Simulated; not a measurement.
The calculation used DFT PBE, scalar-relativistic, plane waves, PAW.

Plane waves to 420 eV, a k mesh through Γ of 18×18×6 on the computed 4-atom cell and Gaussian smearing (0.10 eV); no spin polarisation.

Structure with the computed forces (eV/Å) in the last three columns:

```xyz
4
Lattice="2.7705 0.0000 0.0000 -1.3852 2.3993 0.0000 0.0000 0.0000 8.7518" Properties=species:S:1:pos:R:3:forces:R:3 pbc="T T T" pressure_GPa=1.66
Mo    0.0000    0.0000    0.0000    0.0000    0.0000    0.0000
Ru    1.3852    0.7998    2.1610    0.0000    0.0000   -0.4840
Ru    1.3852    0.7998    6.5908    0.0000    0.0000    0.4840
Pd    0.0000    0.0000    4.3759    0.0000    0.0000    0.0000
```

Stress tensor (GPa, compression positive):

```
0.87 0.00 0.00
0.00 0.87 0.00
0.00 0.00 3.24
```

Spin polarisation was left out, and a magnetic state may lie lower.

Timing: the PBE single point behind this (4 atoms in its input) took 14 s on one thread (processor not recorded). The program was a development build.
